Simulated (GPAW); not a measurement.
The system is V.

```
V
1.0
    -1.51435    1.51435    1.51435
     1.51435   -1.51435    1.51435
     1.51435    1.51435   -1.51435
V
1
Direct
  0.00000 0.00000 0.00000
```

Program: GPAW 26.7.0. Alike in all runs: cell as given.

Task: Order these runs on this cell by their pressure, lowest first.
A. level LDA; potentials or basis PAW data sets generated in the run's folder for this functional, pw; spin collinear, ferromagnetic start; k mesh 10 × 10 × 10; cutoff (eV) 500; smearing fermi-dirac 0.05 eV; maxiter 120
B. level r2SCAN+D3(BJ)+U; potentials or basis GPAW PAW data sets (gpaw-data 1.2.1), pw; spin collinear, ferromagnetic start; U V d U = 4 eV; k mesh 12 × 12 × 12; cutoff (eV) 600; smearing methfessel-paxton 0.1 eV; maxiter 150; band path GHNGPH,PN; band points 80; smearing order 1
C. level revPBE; potentials or basis the program's PAW data sets (release 1.2.1) made for this functional, pw; spin collinear, ferromagnetic start; k mesh 12 × 12 × 12; cutoff (eV) 600; smearing fermi-dirac 0.05 eV; maxiter 150; band path GHNGPH,PN; band points 80
D. level BP86+U; potentials or basis PAW data sets generated in the run's folder for this functional, pw; spin collinear, random start; U V d U = 3 eV; k mesh 12 × 12 × 12; cutoff (eV) 600; smearing fermi-dirac 0.05 eV; U projector left unscaled no; maxiter 150; band path GHNGPH,PN; band points 60
E. level PBE; potentials or basis GPAW PAW data sets (gpaw-data 1.2.1), pw; spin collinear, ferromagnetic start; k mesh 12 × 12 × 12; cutoff (eV) 600; smearing gaussian 0.016 eV; maxiter 150

Result: A (-16.5 GPa), E (-4.2 GPa), C (-0.9 GPa), D (0.6 GPa), B (38.8 GPa).

Caveats: the U is typed as a test and isn't derived for this compound (some runs); this smearing can pin the Fermi level at a band edge (some runs); the pressure on the cell as given is tens of GPa (some runs); the PAW data sets were made with another functional, which shifts forces and pressure a little (some runs); pairwise dispersion overbinds metals, which lowers pressure and volume (some runs); the cutoff is short for stress and forces, so pressures can be off by a GPa or more (some runs); so large a pressure means that the cell lies far from this level's equilibrium, or that cutoff or potentials fall short (some runs).

Not every run made on this cell is shown here.

Wall-clock times: LDA single point, 13 s; revPBE band structure, 27 s; PBE single point, 33 s; BP86+U band structure, 48 s; r2SCAN+D3(BJ)+U band structure, 1.8 min. They ran on one thread of various Arm Neoverse and Intel Xeon processors. Each time covers all that its run computed. The hosts were shared with other jobs, which can slow a run.
